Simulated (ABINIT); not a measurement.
Crystal: MgSe.

```
Se Mg
1.0
     4.22147    0.00000    0.00000
    -2.11073    3.65590    0.00000
     0.00000    0.00000    6.81672
Se Mg
2 2
Direct
  0.33333 0.66667 0.37669
  0.66667 0.33333 0.87669
  0.33333 0.66667 0.99831
  0.66667 0.33333 0.49831
```

The cell comes from a database or a generator and needn't be the stable form of this composition.

* Program: ABINIT 10.8.3 (patched build)
* Task: single point
* Functional: PBE
* Potentials or basis: JTH PAW PBE v2.0
* Cutoff: 517 eV
* k mesh: 7 × 7 × 4
* Occupations: fermi-dirac, width 0.05 eV
* Spin: no spin polarisation

On this cell: pressure 1.0 GPa; largest force 0.018 eV/Å; band gap on the k mesh 2.67 eV, direct.

The same run follows on a disturbed copy (atoms moved at random, drawn with an rms of 0.05 Å):

```xyz
4
Lattice="4.2215 0.0000 0.0000 -2.1107 3.6559 0.0000 0.0000 0.0000 6.8167" Properties=species:S:1:pos:R:3 pbc="T T T"
Se   -0.0322    2.4457    2.5576
Se    2.1003    1.1836    5.9392
Mg   -0.0158    2.4243    6.7987
Mg    2.1149    1.2473    3.4148
```

Problem. What does the disturbed cell give?

Solution. The energy moves by +3.6 meV/atom; pressure 1.1 GPa; largest force 0.349 eV/Å; band gap on the k mesh 2.67 eV, direct.

Forces on the atoms (eV/Å):
```
Se   0.185  0.089  0.010
Se  -0.027  0.124  0.308
Mg   0.024 -0.097 -0.044
Mg  -0.182 -0.116 -0.274
```

Stress tensor (GPa, compression positive):
```
 0.68  0.33 -0.19
 0.33  0.83 -0.26
-0.19 -0.26  1.70
```

Run times: of two timed runs behind this (PBE single point; inputs of 4 atoms), the shorter needed 38 s of wall time and the longer 2.7 min, on one thread of Arm Neoverse V2. Launch command: `abinit run.abi > log 2>&1`. The hosts were shared with other jobs.
